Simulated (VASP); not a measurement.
The system is PrS.

```
Pr S
1.0
     0.00000    2.86660    2.86660
     2.86660    0.00000    2.86660
     2.86660    2.86660    0.00000
Pr S
1 1
Direct
  0.00000 0.00000 0.00000
  0.50000 0.50000 0.50000
```

Base run:

| Quantity | Value |
| --- | --- |
| Program | VASP 6.6.1 |
| Functional | PBE |
| Potentials or basis | VASP PAW PBE potentials, release 64 (Pr, S) |
| Cutoff | 520 eV |
| k mesh | 10 × 10 × 10 |
| Occupations | gaussian, width 0.02 eV |
| Spin | collinear spin, typed start |
| Starting moments | [2.0, 0.0] μB |

Its results: band gap on the k mesh none (metal or under the smearing width); pressure 1.4 GPa.

Problem. The run is repeated on the same cell with these changes: spin from collinear spin, typed start to no spin polarisation; further incar settings from ALGO = Fast; EDIFF = 1e-06; NBANDS = 20 to ALGO = Fast; EDIFF = 1e-06; NBANDS = 16. What comes out?

Solution. Band gap on the k mesh none (metal or under the smearing width); pressure -3.7 GPa.

Caveats: without U or exact exchange the f levels are misplaced, which can close gaps and shift moments and volumes; the magnetic or orbital state may not be the lowest (some runs); spin-orbit coupling is left out, which moves the levels of the heavy elements (some runs).

Of two timed runs behind this (PBE single point; inputs of 2 atoms), the shorter took 92 s of wall time and the longer 3.6 min, on one MPI rank of Intel Xeon 6975P-C (Granite Rapids). Launch command: `mpirun -np 1 vasp_std > vasp.out`. The hosts were shared with other jobs.
